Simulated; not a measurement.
These are results of DFT PBE, scalar-relativistic, plane waves, PAW, not measurements. All cells share a 420 eV cutoff and Γ-centred k meshes spaced about 0.3 Å⁻¹ or finer (0.25 for metals, 2π included). No spin polarisation. Cell and atoms relax within the symmetry of the start, first on a coarse mesh.

One candidate of a structure search for CaGaN was built on the sites of a database cell of PdPtAu (P3m1), with a guessed size:

```yaml
crystal:
  lattice:
    - [2.88320, 0.00000, 0.00000]
    - [-1.44160, 2.49693, 0.00000]
    - [0.00000, 0.00000, 7.06897]
  atoms:
    - { symbol: Ca, position: [0.66667, 0.33333, 0.65909] }
    - { symbol: Ga, position: [0.00000, 0.00000, 0.33796] }
    - { symbol: N, position: [0.33333, 0.66667, 0.00295] }
```

**Question.** What does it relax into?

**Answer.** It goes from P3m1 at 17.0 Å³/atom to P3m1 at 16.4 Å³/atom. Conventional cell: a = 3.353 Å, c = 5.043 Å. Ca is surrounded by 3 N at 2.37 Å, 6 Ga at 3.11–3.25 Å and 6 Ca at 3.35 Å; Ga is surrounded by 3 N at 2.21 Å and 6 Ca at 3.11–3.25 Å; N has 3 Ga at 2.21 Å and 3 Ca at 2.37 Å.

```
Ca Ga N
1.0
     3.35326    0.00000    0.00000
    -1.67663    2.90401    0.00000
     0.00000    0.00000    5.04338
Ca Ga N
1 1 1
Direct
  0.00000 0.00000 0.74905
  0.33333 0.66667 0.23201
  0.66667 0.33333 0.01894
```

**Question.** Compare it with the best structure found for CaGaN at this level.

**Answer.** It lies 193 meV/atom above the lowest cell, into which a cell as deposited in COD also relaxes. Space group P4/nmm (No. 129), tetragonal, a = 3.590 Å, c = 7.566 Å. Ca has 5 N at 2.41–2.54 Å, 5 Ga at 3.25–3.29 Å and 8 Ca at 3.39–3.59 Å; Ga is surrounded by 1 N at 1.86 Å, 4 Ga at 2.83 Å and 5 Ca at 3.25–3.29 Å; N has 1 Ga at 1.86 Å and 5 Ca at 2.41–2.54 Å. Counting N atoms around Ca and Ga (those within 1.25 times the shortest such distance or 1.15 times the sum of covalent radii), the guess's end has Ca 3, Ga 3 and the lowest cell has Ca 5, Ga 1. The lowest cell has 16.3 Å³/atom and no gap on its mesh, against a gap of 1.39 eV for the guess's end.

Kohn–Sham gaps at this level usually fall short of measured ones. The guess's end is held by its symmetry and can be a saddle point. Forms with larger cells weren't tried and may lie lower. Some types were kept out of the candidates beforehand, so the set may lack a known form.

Run times: 5 of the runs behind this (PBE cell relaxation; inputs of 3 to 6 atoms) took 23 to 55 s of wall time each (median 47 s), on one thread of Arm Neoverse V2. Launch command: `dft run input.yaml --threads 1 --pin off --max-ram 2560MiB --backend cpu --events-out ev --progress --plain --runs-dir out`. The hosts were shared, and the program was a development build.
